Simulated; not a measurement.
Runs of the program on InBi. The structure is tetragonal, space group P4/nmm (No. 129). Conventional cell: a = 4.959 Å, b = 4.959 Å, c = 4.840 Å, α = 90.00°, β = 90.00°, γ = 90.00°. Around Bi (site symmetry 4mm) lie 4 In at 3.12 Å. In (site symmetry -4m2) is surrounded by 4 Bi at 3.12 Å and 4 In at 3.51 Å.

| task | level | potentials or basis | spin | cell | cutoff (eV) | points for each segment of the path | gap on the mesh (eV) | pressure (GPa) | V0 of scaled cells (Å³/atom) | B0 (GPa) | largest force (eV/Å) |
| --- | --- | --- | --- | --- | --- | --- | --- | --- | --- | --- | --- |
| relaxation of cell and atoms | BLYP | built-in PAW | off | relaxed | 420 | - | - | 0.0 | - | - | - |
| band structure | PBE | PseudoDojo standard (PBE files) | off | as given | 952 | 14 | none | (c) | - | - | 0.13 |
| band structure | r2SCAN | built-in PAW | SOC, no magnetisation | as given | 500 | 14 | none | 1.6 | - | - | 0.27 |
| equation of state | LDA | built-in PAW | SOC, no magnetisation | as given | 420 | - | - | - | 28.82 | (a) | - |
| equation of state | PBEsol | built-in PAW | SOC, no magnetisation | as given | 420 | - | - | - | (b) | 45 | - |

Alike in all rows: k mesh 6 × 6 × 6; smearing fermi-dirac 0.05 eV.

Problem. Estimate the missing entries.

Solution. (a) 49; (b) 29.74; (c) 1.9.

Caveats: spin-orbit coupling is left out, which moves the levels of the heavy elements (some runs); the PAW data sets come from PBE, with cores solved anew for the run's functional, which leaves a small shift of forces and pressure (some runs); the cell was scaled at fixed shape and fractional positions, which overstates the stiffness of a crystal with free parameters, most of all of layers and chains (some runs); the volume moved by over 15 % (some runs); the plane-wave basis is chosen anew once the cell has moved, so the energies of steps on either side of that aren't comparable (some runs); the volume moved by +21 % from the deposited cell, more than functionals usually miss (some runs).

A k mesh can miss the band edges, and rows without SOC leave out spin-orbit coupling on Bi, In.

A gap of «none» marks a metal or a gap under the smearing width.

Wall times with 4 atoms in the input: PBE band structure, 38 s; BLYP cell relaxation, 57 s; PBEsol equation of state with spin-orbit coupling, 4.2 min; LDA equation of state with spin-orbit coupling, 4.3 min; r2SCAN band structure with spin-orbit coupling, 5.5 min. They ran on 2 threads of Arm Neoverse V1. Launch command of the longest: `dft run input.yaml --threads 2 --pin off --max-ram 5120MiB --backend cpu --events-out ev --progress --plain --runs-dir out`. Each time covers all that its run computed. The hosts were shared, and the program was a development build.
